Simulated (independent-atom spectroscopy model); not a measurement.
## TiBrO: calculated X-ray and electron spectroscopy data

Density 4.241 g/cm³ (from a cell in the Crystallography Open Database); formula mass 144 g/mol; mass fractions Ti 33.3 %, Br 55.6 %, O 11.1 %.

**Photoelectron survey.** Simulated without chemical shifts from Dirac-Slater cross sections, dipole angular factors and TPP-2M paths; analyser transmission is flat. The TPP-2M gap parameter is set to 0, which shortens the paths if the solid is an insulator. Listed are full shells bound by more than 14 eV, with kinetic energy above 150 eV and area above 1 % of the strongest (a doublet is listed only if both partners pass the cuts on binding and kinetic energy, and then whole if its stronger partner passes 1 %); Auger lines and the 2s levels of N, O and F are left out, and shallow levels are bands in real solids.

Conditions: photon energy 1253.6 eV, 54.7° between source and analyser.

Peaks as binding energy (eV) (assignment, relative intensity): 27.0 (Br 4s, 4.2), 32.6 (Ti 3p, 21.2), 58.7 (Ti 3s, 10.9), 69.0 (Br 3d5/2, 47.4), 70.0 (Br 3d3/2, 32.5), 182.0 (Br 3p3/2, 71.9), 189.0 (Br 3p1/2, 36.8), 257.0 (Br 3s, 29.8), 453.8 (Ti 2p3/2, 100.0), 460.2 (Ti 2p1/2, 51.2), 532.0 (O 1s, 51.8), 560.9 (Ti 2s, 48.9).

**Photon attenuation.** Mixture-rule values, computed from tabulated elemental coefficients (Elam et al. 2002): photoabsorption, coherent and incoherent scattering.

| hν (keV) | μ/ρ (cm²/g) | half-value layer (mm) | photo (%) | coherent (%) | incoherent (%) |
| --- | --- | --- | --- | --- | --- |
| 5 | 411.6 | 0.00397 | 99.4 | 0.6 | 0.0 |
| 8.87 | 90.06 | 0.0181 | 98.2 | 1.7 | 0.1 |
| 10 | 64.82 | 0.0252 | 97.8 | 2.1 | 0.1 |
| 15 | 74.31 | 0.0220 | 98.7 | 1.1 | 0.1 |
| 21 | 30.37 | 0.0538 | 97.9 | 1.8 | 0.4 |
| 40 | 5.156 | 0.317 | 93.6 | 3.9 | 2.5 |
| 59.54 | 1.747 | 0.936 | 86.5 | 6.0 | 7.5 |
| 100 | 0.4891 | 3.34 | 65.6 | 8.7 | 25.7 |
| 150 | 0.2312 | 7.07 | 40.9 | 8.7 | 50.3 |
| 274 | 0.1202 | 13.6 | 13.2 | 5.4 | 81.5 |

**Electron mean free paths.** Computed with TPP-2M (inelastic) and free-atom Dirac partial waves (elastic, transport); the effective attenuation length for overlayers is L = λ(1 − 0.738 ω) with albedo ω = λ/(λ + λ_tr). The TPP-2M gap parameter is set to 0, which shortens the paths if the solid is an insulator. Both formulas are extrapolated above 2 keV.

TPP-2M valence count per formula unit: 17; free-electron plasmon energy 20.4 eV.

```
energy (eV)  inelastic λ (nm)  elastic (nm)  transport (nm)  albedo  attenuation length (nm)
        100             0.510         0.370           0.894   0.364                    0.374
        700              1.58          1.01            5.10   0.237                     1.30
        960              2.00          1.21            7.64   0.208                     1.70
       1000              2.07          1.24            8.05   0.204                     1.75
       1200              2.38          1.39            10.3   0.187                     2.05
       1460              2.77          1.57            13.5   0.171                     2.42
       3000              4.94          2.50            38.2   0.114                     4.53
       8000              11.2          5.03             177   0.059                     10.7
```

**X-ray optical constants.** Calculated from Henke scattering factors for independent atoms, n = 1 − δ + iβ; rough below about 100 eV and near edges. The attenuation length counts photoabsorption alone, and no critical angle is given where β exceeds 0.3 δ.

```
hν (eV)          δ          β  attenuation length (μm)  critical angle (°)
  91.84  2.851e-02  1.286e-02                   0.0835                   –
    277  5.482e-03  3.257e-03                    0.109                   –
    871  8.952e-04  2.606e-04                    0.435                2.42
  929.7  7.906e-04  2.093e-04                    0.507                2.28
   2020  1.818e-04  4.778e-05                     1.02                1.09
 2293.2  1.459e-04  3.056e-05                     1.41               0.979
12398.4  5.036e-06  1.188e-07                     67.0               0.182
  15400  3.321e-06  1.919e-07                     33.4               0.148
17479.3  2.606e-06  1.206e-07                     46.8               0.131
  22400  1.597e-06  4.769e-08                     92.4               0.102
```

The total electron density is 1.15 per Å³.
